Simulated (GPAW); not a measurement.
Runs of GPAW 26.7.0 on Si2Ni. It takes space group Fm-3m (No. 225, cubic). The conventional cell has a = 5.406 Å, b = 5.406 Å, c = 5.406 Å, α = 90.00°, β = 90.00°, γ = 90.00°. Ni (site symmetry m-3m) is surrounded by 8 Si at 2.34 Å. Si (site symmetry -43m) is surrounded by 4 Ni at 2.34 Å. 

| task | level | potentials or basis | cell | smearing | eigensolver | optimizer | fmax | max steps | target pressure | gap on the mesh (eV) | pressure (GPa) | moment (μB) |
| --- | --- | --- | --- | --- | --- | --- | --- | --- | --- | --- | --- | --- |
| single point | PBE | GPAW PAW data sets (gpaw-data 1.2.1), pw | as given | gaussian 0.012 eV | - | - | - | - | - | none | 5.3 | 0.00 |
| relaxation of cell and atoms | BLYP | PAW data sets generated in the run's folder for this functional, pw | relaxed to 5 GPa | fermi-dirac 0.05 eV | davidson | BFGS | 0.01 eV/Å | 40 | 5 GPa | none | 5.0 | 0.00 |
| band structure | BLYP | PAW data sets generated in the run's folder for this functional, pw | as given | fermi-dirac 0.05 eV | davidson | - | - | - | - | - | (a) | 0.00 |
| relaxation of cell and atoms | revPBE | the program's PAW data sets (release 1.2.1) made for this functional, pw | relaxed | fermi-dirac 0.05 eV | - | BFGS | 0.01 eV/Å | 100 | - | none | 0.0 | 0.00 |

Alike in all rows: spin collinear, ferromagnetic start; k mesh 9 × 9 × 9; cutoff (eV) 600.

**Question.** Estimate the missing entries.

**Answer.** (a) 11.6.

Caveats: the stock nickel data set gives pressures a few GPa off other programs; each step starts from the last one's moments, so a moment once lost doesn't come back (some runs); the real-space grid changes only in steps as the cell moves (some runs).

A gap of «none» marks a metal or a gap under the smearing width.

Wall time of the runs with 3 atoms in the input: PBE single point, 50 s; BLYP cell relaxation, 2.5 min; BLYP band structure, 2.6 min; revPBE cell relaxation, 2.8 min. They ran on one thread of Arm Neoverse V2. This isn't a like-for-like benchmark. The hosts were shared with other jobs.
